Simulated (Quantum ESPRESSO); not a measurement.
# Cr (Im-3m) in Quantum ESPRESSO: reference runs, part 2 of 2

Quantum ESPRESSO 7.5.

## Step 3: Single point, PBE, collinear spin, ferromagnetic start (cell strained at random at fixed volume)

Contents of pw.in:

```
&CONTROL
  calculation = 'scf'
  prefix = 'pwscf'
  outdir = './tmp'
  pseudo_dir = './pseudo'
  tprnfor = .true.
  tstress = .true.
  disk_io = 'nowf'
/
&SYSTEM
  ibrav = 0
  nat = 1
  ntyp = 1
  ecutwfc = 55
  ecutrho = 440
  nbnd = 16
  occupations = 'smearing'
  smearing = 'fd'
  degauss = 0.00367493
  nspin = 2
  starting_magnetization(1) = 0.2143
/
&ELECTRONS
  conv_thr = 2d-10
  electron_maxstep = 120
  mixing_beta = 0.3
/
ATOMIC_SPECIES
Cr    51.9961 cr_pbe_v1.5.uspp.F.UPF
CELL_PARAMETERS angstrom
  -1.4806240000    1.4726660000    1.4227520000
   1.5490710000   -1.4964210000    1.5149530000
   1.4669230000    1.4827200000   -1.4465060000
ATOMIC_POSITIONS crystal
Cr     0.0065450000   -0.0049150000   -0.0232640000
K_POINTS automatic
12 12 12 0 0 0
```

Potentials or basis: SSSP 1.3 efficiency PBE.

The run is started by

```console
> OMP_NUM_THREADS=1 pw.x -in pw.in > pw.out
```

pw.out:

```text
This program is part of the open-source Quantum ESPRESSO suite
     for quantum simulation of materials; please cite
         "P. Giannozzi et al., J. Phys.:Condens. Matter 21 395502 (2009);
         "P. Giannozzi et al., J. Phys.:Condens. Matter 29 465901 (2017);
         "P. Giannozzi et al., J. Chem. Phys. 152 154105 (2020);
     in publications or presentations arising from this work. More details at

     Subspace diagonalization in iterative solution of the eigenvalue problem:
     a serial algorithm will be used

     G-vector sticks info
     --------------------
     sticks:   dense  smooth     PW     G-vecs:    dense   smooth      PW
     Sum         775     391    155                13741     4871    1219

     Using Slab Decomposition

     bravais-lattice index     =            0
     lattice parameter (alat)  =       4.7751  a.u.
     unit-cell volume          =      88.2985 (a.u.)^3
     number of atoms/cell      =            1
     number of atomic types    =            1
     number of electrons       =        14.00
     number of Kohn-Sham states=           16
     kinetic-energy cutoff     =      55.0000  Ry
     charge density cutoff     =     440.0000  Ry
     scf convergence threshold =      2.0E-10
     mixing beta               =       0.3000
     number of iterations used =            8  plain     mixing
     Exchange-correlation=  SLA  PW   PBX  PBC
                           (   1   4   3   4   0   0   0)

     celldm(1)=   4.775146  celldm(2)=   0.000000  celldm(3)=   0.000000
     celldm(4)=   0.000000  celldm(5)=   0.000000  celldm(6)=   0.000000

     crystal axes: (cart. coord. in units of alat)
               a(1) = (  -0.585945   0.582796   0.563043 )
               a(2) = (   0.613033  -0.592197   0.599531 )
               a(3) = (   0.580523   0.586775  -0.572443 )

     reciprocal axes: (cart. coord. in units 2 pi/alat)
               b(1) = ( -0.015772  0.861914  0.867498 )
               b(2) = (  0.818791  0.010557  0.841169 )
               b(3) = (  0.842022  0.858816 -0.012674 )

     PseudoPot. # 1 for Cr read from file:
     cr_pbe_v1.5.uspp.F.UPF
     Pseudo is Ultrasoft + core correction, Zval = 14.0
     Generated by new atomic code, or converted to UPF format
     Using radial grid of  857 points,  6 beta functions with:
                l(1) =   0
                l(2) =   0
                l(3) =   1
                l(4) =   1
                l(5) =   2
                l(6) =   2
     Q(r) pseudized with  8 coefficients,  rinner =    0.950   0.950   0.950
                                                       0.950   0.950

     atomic species   valence    mass     pseudopotential
     Cr               14.00    51.99610     Cr( 1.00)

     Starting magnetic structure
     atomic species   magnetization
     Cr              0.214

     No symmetry found

   Cartesian axes

     site n.     atom                  positions (alat units)
         1        Cr     tau(   1) = (  -0.0203534  -0.0069257   0.0140557  )

     number of k points=   868  Fermi-Dirac smearing, width (Ry)=  0.0037

     Number of k-points >= 100: set verbosity='high' to print them.

     Dense  grid:    13741 G-vectors     FFT dimensions: (  32,  36,  36)

     Smooth grid:     4871 G-vectors     FFT dimensions: (  24,  24,  24)

     Check: negative core charge=   -0.000008
     Generating pointlists ...
     new r_m :   0.4125 (alat units)  1.9697 (a.u.) for type    1

     Initial potential from superposition of free atoms

     starting charge      13.0000, renormalised to      14.0000

     negative rho (up, down):  4.736E-04 3.065E-04
     Starting wfcs are   10 randomized atomic wfcs +    6 random wfcs

     Self-consistent Calculation

     iteration #  1     ecut=    55.00 Ry     beta= 0.30
     Davidson diagonalization with overlap
     ethr =  1.00E-02,  avg # of iterations =  5.3

     negative rho (up, down):  6.979E-04 8.106E-04

     total energy              =    -175.13125781 Ry
     estimated scf accuracy    <       2.43471007 Ry

     total magnetization       =     0.56 Bohr mag/cell
     absolute magnetization    =     0.57 Bohr mag/cell

     iteration #  2     ecut=    55.00 Ry     beta= 0.30
     Davidson diagonalization with overlap
     ethr =  1.00E-02,  avg # of iterations =  1.6

     negative rho (up, down):  4.348E-04 1.049E-03

     total energy              =    -175.43266190 Ry
     estimated scf accuracy    <       0.09145215 Ry

     total magnetization       =     0.93 Bohr mag/cell
     absolute magnetization    =     0.94 Bohr mag/cell

     iteration #  3     ecut=    55.00 Ry     beta= 0.30
     Davidson diagonalization with overlap
     ethr =  6.53E-04,  avg # of iterations =  1.9

     negative rho (up, down):  2.754E-05 1.001E-03
[... 136 lines left out ...]
     total magnetization       =    -0.00 Bohr mag/cell
     absolute magnetization    =     0.00 Bohr mag/cell

     iteration # 15     ecut=    55.00 Ry     beta= 0.30
     Davidson diagonalization with overlap
     ethr =  5.25E-11,  avg # of iterations =  1.8

     negative rho (up, down):  3.984E-04 3.985E-04

     total energy              =    -175.48333507 Ry
     estimated scf accuracy    <          2.1E-09 Ry

     total magnetization       =     0.00 Bohr mag/cell
     absolute magnetization    =     0.00 Bohr mag/cell

     iteration # 16     ecut=    55.00 Ry     beta= 0.30
     Davidson diagonalization with overlap
     ethr =  1.48E-11,  avg # of iterations =  1.0

     negative rho (up, down):  3.984E-04 3.984E-04

     Magnetic moment per site  (integrated on atomic sphere of radius R)
     atom   1 (R=0.413)  charge= 12.2094  magn=  0.0000

     End of self-consistent calculation

     Number of k-points >= 100: set verbosity='high' to print the bands.

     the Fermi energy is    16.7856 ev

!    total energy              =    -175.48333507 Ry
     estimated scf accuracy    <          3.6E-11 Ry
     smearing contrib. (-TS)   =      -0.00041215 Ry
     internal energy E=F+TS    =    -175.48292292 Ry

     The total energy is F=E-TS. E is the sum of the following terms:
     one-electron contribution =     -65.38911173 Ry
     hartree contribution      =      39.34055632 Ry
     xc contribution           =     -22.33029754 Ry
     ewald contribution        =    -127.10406996 Ry

     total magnetization       =     0.00 Bohr mag/cell
     absolute magnetization    =     0.00 Bohr mag/cell

     convergence has been achieved in  16 iterations

     negative rho (up, down):  3.984E-04 3.984E-04

     Forces acting on atoms (cartesian axes, Ry/au):

     atom    1 type  1   force =     0.00000000    0.00000000    0.00000000

     Total force =     0.000000     Total SCF correction =     0.000000

     Computing stress (Cartesian axis) and pressure

     negative rho (up, down):  3.984E-04 3.984E-04
          total   stress  (Ry/bohr**3)                   (kbar)     P=     -245.52
  -0.00192944   0.00001842  -0.00018828         -283.83        2.71      -27.70
   0.00001842  -0.00158832   0.00006136            2.71     -233.65        9.03
  -0.00018828   0.00006136  -0.00148932          -27.70        9.03     -219.09

=------------------------------------------------------------------------------=
   JOB DONE.
=------------------------------------------------------------------------------=
```

Results:

- Free energy: -2387.5724 eV
- Pressure: -24.6 GPa
- Band gap on the k mesh: none (metal or under the smearing width)
- Net moment: 0.00 μB per cell
- Absolute moment: 0.00 μB per cell
- Valence electrons inside the program's atomic spheres: Cr 12.21

Caveat: the starting moments collapsed, and a magnetic state may lie lower.

## Step 4: Single point, PBE, collinear spin, ferromagnetic start, 12.30 Å³/atom

pw.in: that of step 3 with these lines changed.

```diff
@@ -30,7 +30,7 @@
 CELL_PARAMETERS angstrom
-  -1.4806240000    1.4726660000    1.4227520000
-   1.5490710000   -1.4964210000    1.5149530000
-   1.4669230000    1.4827200000   -1.4465060000
+  -1.4541462833    1.4541462833    1.4541462833
+   1.4541462833   -1.4541462833    1.4541462833
+   1.4541462833    1.4541462833   -1.4541462833
 ATOMIC_POSITIONS crystal
-Cr     0.0065450000   -0.0049150000   -0.0232640000
+Cr     0.0000000000    0.0000000000    0.0000000000
 K_POINTS automatic
```

The run is started by

```console
> OMP_NUM_THREADS=1 pw.x -in pw.in > pw.out
```

It converged, with:

```yaml
Free_energy: -2387.6796 eV
Pressure: -14.5 GPa
Band_gap_on_the_k_mesh: none (metal or under the smearing width)
Net_moment: 0.00 μB per cell
Absolute_moment: 0.00 μB per cell
Valence_electrons_inside_the_program's_atomic_spheres: Cr 12.27
```

Caveat: the starting moments collapsed, and a magnetic state may lie lower.

## Step 5: Single point, PBE, collinear spin, ferromagnetic start, 12.56 Å³/atom

pw.in: that of step 4 with these lines changed.

```diff
@@ -30,5 +30,5 @@
 CELL_PARAMETERS angstrom
-  -1.4541462833    1.4541462833    1.4541462833
-   1.4541462833   -1.4541462833    1.4541462833
-   1.4541462833    1.4541462833   -1.4541462833
+  -1.4643870875    1.4643870875    1.4643870875
+   1.4643870875   -1.4643870875    1.4643870875
+   1.4643870875    1.4643870875   -1.4643870875
 ATOMIC_POSITIONS crystal
```

The run is started by

```console
> OMP_NUM_THREADS=1 pw.x -in pw.in > pw.out
```

The run converged. Its results:

- Free energy: -2387.6527 eV
- Pressure: -18.4 GPa
- Band gap on the k mesh: none (metal or under the smearing width)
- Net moment: 0.00 μB per cell
- Absolute moment: 0.00 μB per cell
- Valence electrons inside the program's atomic spheres: Cr 12.28

Caveat: the starting moments collapsed, and a magnetic state may lie lower.

## Step 6: Single point, PBE, collinear spin, ferromagnetic start, 12.82 Å³/atom

pw.in: that of step 5 with these lines changed.

```diff
@@ -30,5 +30,5 @@
 CELL_PARAMETERS angstrom
-  -1.4643870875    1.4643870875    1.4643870875
-   1.4643870875   -1.4643870875    1.4643870875
-   1.4643870875    1.4643870875   -1.4643870875
+  -1.4744866279    1.4744866279    1.4744866279
+   1.4744866279   -1.4744866279    1.4744866279
+   1.4744866279    1.4744866279   -1.4744866279
 ATOMIC_POSITIONS crystal
```

Potentials or basis: SSSP 1.3 efficiency PBE.

The run is started by

```console
> OMP_NUM_THREADS=1 pw.x -in pw.in > pw.out
```

It converged, with:

```
Free energy                                           : -2387.6199 eV
Pressure                                              : -21.8 GPa
Band gap on the k mesh                                : none (metal or under the smearing width)
Net moment                                            : 0.00 μB per cell
Absolute moment                                       : 0.00 μB per cell
Valence electrons inside the program's atomic spheres : Cr 12.30
```

Caveat: the starting moments collapsed, and a magnetic state may lie lower.

## Step 7: Single point, PBE, collinear spin, ferromagnetic start, 13.08 Å³/atom

pw.in: that of step 6 with these lines changed.

```diff
@@ -30,5 +30,5 @@
 CELL_PARAMETERS angstrom
-  -1.4744866279    1.4744866279    1.4744866279
-   1.4744866279   -1.4744866279    1.4744866279
-   1.4744866279    1.4744866279   -1.4744866279
+  -1.4844496776    1.4844496776    1.4844496776
+   1.4844496776   -1.4844496776    1.4844496776
+   1.4844496776    1.4844496776   -1.4844496776
 ATOMIC_POSITIONS crystal
```

The run is started by

```console
> OMP_NUM_THREADS=1 pw.x -in pw.in > pw.out
```

Results (log left out):

| Item | Value |
| --- | --- |
| Free energy | -2387.5818 eV |
| Pressure | -24.8 GPa |
| Band gap on the k mesh | none (metal or under the smearing width) |
| Net moment | 0.00 μB per cell |
| Absolute moment | 0.00 μB per cell |
| Valence electrons inside the program's atomic spheres | Cr 12.31 |

Caveat: the starting moments collapsed, and a magnetic state may lie lower.

## Step 8: Single point, PBE, collinear spin, ferromagnetic start, 13.35 Å³/atom

pw.in: that of step 7 with these lines changed.

```diff
@@ -30,5 +30,5 @@
 CELL_PARAMETERS angstrom
-  -1.4844496776    1.4844496776    1.4844496776
-   1.4844496776   -1.4844496776    1.4844496776
-   1.4844496776    1.4844496776   -1.4844496776
+  -1.4942807567    1.4942807567    1.4942807567
+   1.4942807567   -1.4942807567    1.4942807567
+   1.4942807567    1.4942807567   -1.4942807567
 ATOMIC_POSITIONS crystal
```

The run is started by

```console
> OMP_NUM_THREADS=1 pw.x -in pw.in > pw.out
```

Results (log left out):

```yaml
Free_energy: -2387.5390 eV
Pressure: -27.5 GPa
Band_gap_on_the_k_mesh: none (metal or under the smearing width)
Net_moment: 0.00 μB per cell
Absolute_moment: 0.00 μB per cell
Valence_electrons_inside_the_program's_atomic_spheres: Cr 12.33
```

Caveat: the starting moments collapsed, and a magnetic state may lie lower.

## Step 9: Single point, PBE, collinear spin, ferromagnetic start, 13.61 Å³/atom

pw.in: that of step 8 with these lines changed.

```diff
@@ -30,5 +30,5 @@
 CELL_PARAMETERS angstrom
-  -1.4942807567    1.4942807567    1.4942807567
-   1.4942807567   -1.4942807567    1.4942807567
-   1.4942807567    1.4942807567   -1.4942807567
+  -1.5039841504    1.5039841504    1.5039841504
+   1.5039841504   -1.5039841504    1.5039841504
+   1.5039841504    1.5039841504   -1.5039841504
 ATOMIC_POSITIONS crystal
```

Potentials or basis: SSSP 1.3 efficiency PBE.

The run is started by

```console
> OMP_NUM_THREADS=1 pw.x -in pw.in > pw.out
```

Results (log left out):

```yaml
Free_energy: -2387.4921 eV
Pressure: -29.9 GPa
Band_gap_on_the_k_mesh: none (metal or under the smearing width)
Net_moment: 0.00 μB per cell
Absolute_moment: 0.00 μB per cell
Valence_electrons_inside_the_program's_atomic_spheres: Cr 12.34
```

Caveat: the starting moments collapsed, and a magnetic state may lie lower.

## Step 10: Single point, PBE, collinear spin, ferromagnetic start, 13.87 Å³/atom

pw.in: that of step 9 with these lines changed.

```diff
@@ -30,5 +30,5 @@
 CELL_PARAMETERS angstrom
-  -1.5039841504    1.5039841504    1.5039841504
-   1.5039841504   -1.5039841504    1.5039841504
-   1.5039841504    1.5039841504   -1.5039841504
+  -1.5135639255    1.5135639255    1.5135639255
+   1.5135639255   -1.5135639255    1.5135639255
+   1.5135639255    1.5135639255   -1.5135639255
 ATOMIC_POSITIONS crystal
```

Potentials or basis: SSSP 1.3 efficiency PBE.

The run is started by

```console
> OMP_NUM_THREADS=1 pw.x -in pw.in > pw.out
```

pw.out:

```text
This program is part of the open-source Quantum ESPRESSO suite
     for quantum simulation of materials; please cite
[... 6 lines left out ...]
     using ibrav=0 with symmetry is DISCOURAGED, use correct ibrav instead

     Subspace diagonalization in iterative solution of the eigenvalue problem:
     a serial algorithm will be used

     G-vector sticks info
     --------------------
     sticks:   dense  smooth     PW     G-vecs:    dense   smooth      PW
     Sum         809     411    159                14627     5233    1253

     Using Slab Decomposition

     bravais-lattice index     =            0
     lattice parameter (alat)  =       4.9540  a.u.
     unit-cell volume          =      93.5963 (a.u.)^3
     number of atoms/cell      =            1
     number of atomic types    =            1
     number of electrons       =        14.00
[... 347 lines left out ...]
     Davidson diagonalization with overlap
     ethr =  1.78E-12,  avg # of iterations =  1.4

     negative rho (up, down):  3.285E-04 3.285E-04

     Magnetic moment per site  (integrated on atomic sphere of radius R)
     atom   1 (R=0.413)  charge= 12.3530  magn=  0.0000

     End of self-consistent calculation

     Number of k-points >= 100: set verbosity='high' to print the bands.

     the Fermi energy is    15.6254 ev

!    total energy              =    -175.47371857 Ry
     estimated scf accuracy    <          2.9E-12 Ry
     smearing contrib. (-TS)   =      -0.00050157 Ry
     internal energy E=F+TS    =    -175.47321700 Ry

     The total energy is F=E-TS. E is the sum of the following terms:
     one-electron contribution =     -69.09374569 Ry
     hartree contribution      =      40.59693099 Ry
     xc contribution           =     -22.28504392 Ry
     ewald contribution        =    -124.69135837 Ry

     total magnetization       =     0.00 Bohr mag/cell
     absolute magnetization    =     0.00 Bohr mag/cell

     convergence has been achieved in  18 iterations

     negative rho (up, down):  3.285E-04 3.285E-04

     Forces acting on atoms (cartesian axes, Ry/au):

     atom    1 type  1   force =     0.00000000    0.00000000    0.00000000

     Total force =     0.000000     Total SCF correction =     0.000000

     Computing stress (Cartesian axis) and pressure

     negative rho (up, down):  3.285E-04 3.285E-04
          total   stress  (Ry/bohr**3)                   (kbar)     P=     -319.76
  -0.00217367  -0.00000000  -0.00000000         -319.76       -0.00       -0.00
  -0.00000000  -0.00217367  -0.00000000           -0.00     -319.76       -0.00
  -0.00000000  -0.00000000  -0.00217367           -0.00       -0.00     -319.76

=------------------------------------------------------------------------------=
   JOB DONE.
=------------------------------------------------------------------------------=
```

What came out:

| Property | Result |
| --- | --- |
| Free energy | -2387.4416 eV |
| Pressure | -32.0 GPa |
| Band gap on the k mesh | none (metal or under the smearing width) |
| Net moment | 0.00 μB per cell |
| Absolute moment | 0.00 μB per cell |
| Valence electrons inside the program's atomic spheres | Cr 12.35 |

Caveat: the cell as given lies far from equilibrium; the starting moments collapsed, and a magnetic state may lie lower.

## Step 11: Equation of state, PBE, collinear spin, ferromagnetic start

No new run: the results of the series are fitted here.

What came out:

```
Equilibrium volume : 11.53 Å³/atom (rough: see the caveat)
Bulk modulus       : 259 GPa (rough)
```

Energy against volume, from the lowest point:
```tsv
volume (Å³/atom)	energy (meV/atom)
12.299	0.00
12.561	26.91
12.823	59.74
13.084	97.86
13.346	140.64
13.608	187.54
13.870	238.06
```

Caveat: the minimum lies near or beyond the end of the volumes run.
